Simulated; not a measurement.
# Polymorphs of Ta

The calculation used DFT r2SCAN, scalar-relativistic, plane waves, PAW. Settings: cutoff 500 eV, Γ-centred meshes no coarser than 0.19 Å⁻¹ for metals and 0.3 Å⁻¹ for insulators (2π included), Gaussian smearing.

These are static lattice energies at zero pressure. Only the structures computed here compete, so a lower one can exist. The k mesh leaves about 4 meV/atom of noise in metals. Spin–orbit coupling is left out. No run is spin-polarised.

| # | started from | space group | atoms | V (Å³/atom) | ΔE (meV/atom) | gap on mesh (eV) |
| --- | --- | --- | --- | --- | --- | --- |
| 1 | database cell | Im-3m (No. 229) | 1 | 18.0 | 0 | 0.00 |
| 2 | beta-tungsten (A15) type | Pm-3n (No. 223) | 8 | 18.5 | 17 | 0.00 |
| 3 | indium (bct) type | I4/mmm (No. 139) | 1 | 18.4 | 164 | 0.00 |
| 4 | omega type | P6/mmm (No. 191) | 3 | 18.4 | 225 | 0.00 |
| 5 | database cell | Fm-3m (No. 225) | 1 | 18.6 | 244 | 0.00 |
| 6 | dhcp type | P6_3/mmc (No. 194) | 4 | 18.6 | 262 | 0.00 |
| 7 | samarium (9R) type | R-3m (No. 166) | 3 | 18.5 | 286 | 0.00 |
| 8 | hcp type | P6_3/mmc (No. 194) | 2 | 18.5 | 306 | 0.00 |
| 9 | black phosphorus type, changed | Fmmm (No. 69) | 2 | 18.8 | 423 | 0.00 |
| 10 | simple hexagonal type | P6/mmm (No. 191) | 1 | 19.5 | 703 | 0.00 |
| 11 | beta-tin type | I4_1/amd (No. 141) | 2 | 19.3 | 785 | 0.00 |
| 12 | alpha-boron type, changed | R-3m (No. 166) | 12 | 21.8 | 1144 | 0.00 |
| 13 | simple cubic type | Pm-3m (No. 221) | 1 | 20.3 | 1199 | 0.00 |
| 14 | graphite type, changed | P6_3/mmc (No. 194) | 4 | 22.1 | 1754 | 0.00 |
| 15 | lonsdaleite type, changed | P6/mmm (No. 191) | 2 | 24.8 | 2013 | 0.00 |
| 16 | diamond type | Fd-3m (No. 227) | 2 | 27.8 | 3130 | 0.00 |

The lowest structure: Space group Im-3m (No. 229), cubic, a = 3.305 Å. Around Ta lie 8 Ta at 2.86 Å and 6 Ta at 3.30 Å.

```
Ta
1.0
    -1.65233    1.65233    1.65233
     1.65233   -1.65233    1.65233
     1.65233    1.65233   -1.65233
Ta
1
Direct
  0.00000 0.00000 0.00000
```

The second: Space group Pm-3n (No. 223), cubic, a = 5.290 Å. Ta on Wyckoff site a (2 atoms of the primitive cell) has 12 Ta at 2.96 Å; Ta on Wyckoff site c (6 atoms of the primitive cell) is coordinated by 2 Ta at 2.64 Å, 4 Ta at 2.96 Å and 8 Ta at 3.24 Å.

Time and hardware: 27 of the runs behind this (r2SCAN cell relaxation) needed 5.5 s to 13 min of wall time each (median 99 s), on 1 to 4 threads of various AMD EPYC, Arm Neoverse and Intel Xeon processors (where recorded). Some hosts were shared, so the times are rough. The program was a development build.
